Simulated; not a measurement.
CuPd:

```
Pd Cu
1.0
     1.35458    0.78207    4.21895
    -1.35458    0.78207    4.21895
     0.00000   -1.56413    4.21895
Pd Cu
1 1
Direct
  0.50000 0.50000 0.50000
  0.00000 0.00000 0.00000
```

The cell comes from a database or a generator and needn't be the stable form of this composition.

Base run:

| Item | Value |
| --- | --- |
| Program | unnamed code |
| Functional | BLYP |
| Potentials or basis | built-in PAW |
| Cutoff | 420 eV (not typed: the program's choice for these potentials) |
| k mesh | 11 × 11 × 11 |
| Occupations | fermi-dirac, width 0.05 eV |
| Spin | no spin polarisation |

Its results: band gap on the k mesh none (metal or under the smearing width); pressure 14.5 GPa.

Question: The run is repeated on the same cell with these changes: functional from BLYP to r2SCAN; cutoff from 420 eV (not typed: the program's choice for these potentials) to 500 eV (not typed: the program's choice for these potentials). What comes out?

Answer: Band gap on the k mesh none (metal or under the smearing width); pressure -0.6 GPa.

Caveats: the PAW data sets come from PBE, with cores solved anew for the run's functional, which leaves a small shift of forces and pressure.

Wall-clock times with 2 atoms in the input: BLYP band structure, 12 s; r2SCAN band structure, 25 s. They ran on 2 threads of AMD EPYC (Zen 3). Launch command: `dft run input.yaml --threads 2 --pin off --max-ram 5632MiB --backend cpu --events-out ev --progress --plain --runs-dir out`. Each time covers all that its run computed. The hosts were shared, and the program was a development build.
